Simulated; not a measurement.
Predict the output of the script below (the DFT code, driven from Python).

`kconv_thte.py`
```python
import logging
import sys

import dft as az
import pandas as pd

logging.basicConfig(stream=sys.stdout, format="%(name)s: %(message)s")
logger = logging.getLogger("thte")
logger.setLevel(logging.INFO)

lattice = az.Lattice.of(
    (3.838, 0.0, 0.0),
    (0.0, 3.838, 0.0),
    (0.0, 0.0, 3.838),
)
sites = [
    ("Th", (0.5, 0.5, 0.5)),
    ("Te", (0.0, 0.0, 0.0)),
]
cell = az.Crystal(lattice=lattice)
for symbol, position in sites:
    cell = cell.atom(symbol, position)

calc = cell.calculation()
calc = calc.functional("PBEsol").occupations("Fermi-Dirac", width=0.1)
calc = calc.stress()

rows = []
for value in [(2, 2, 2), (3, 3, 3), (4, 4, 4), (5, 5, 5), (6, 6, 6), (7, 7, 7)]:
    summary = calc.kpoints(mesh=value).run().report
    rows.append((value, summary["free_energy_ev"] / len(summary["lattice"]["sites"]), summary["n_iterations"], sum(summary["stress_gpa"][i][i] for i in range(3)) / 3, summary["n_kpoints"]))

table = pd.DataFrame(rows, columns=["mesh", "F/atom (eV)", "iterations", "P (GPa)", "k-points"])
print(table.round(5).to_string(index=False))

for row in rows[:-1]:
    shift = 1000 * (row[1] - rows[-1][1])
    logger.info(f"{row[0]}: {shift:+.2f} meV/atom" + ("  (within 1 meV)" if abs(shift) < 1 else ""))
```

`python kconv_thte.py` gives:
```text
DeckWarning: basis.ecutwfc = 420 eV, auto-derived from the records' recommended cutoffs: set by Th (normal level)
     mesh  F/atom (eV)  iterations  P (GPa)  k-points
(2, 2, 2)  -9980.18625           6 -4.57731         4
(3, 3, 3)  -9979.86935           6 -1.07159         4
(4, 4, 4)  -9979.88574           6 -1.56432        10
(5, 5, 5)  -9979.96084           7 -2.45027        10
(6, 6, 6)  -9979.99381           6 -2.97064        20
(7, 7, 7)  -9979.97141           6 -2.52614        20
thte: (2, 2, 2): -214.84 meV/atom
thte: (3, 3, 3): +102.05 meV/atom
thte: (4, 4, 4): +85.67 meV/atom
thte: (5, 5, 5): +10.57 meV/atom
thte: (6, 6, 6): -22.41 meV/atom
```
(Warnings from the package without file and line.)

What to keep in mind:
- Pressure is positive in compression.
- Spin-orbit coupling, which matters for elements this heavy, is left out.
- The structure is a deposited one; some such entries were measured under pressure or heat, so a shift against it needn't be the functional's error alone.
- Shifts are counted from the finest mesh, which is itself no proven limit.
- Timing: 10 s on 1 thread of Arm Neoverse N1, on a shared host, peak memory 0.44 GiB.
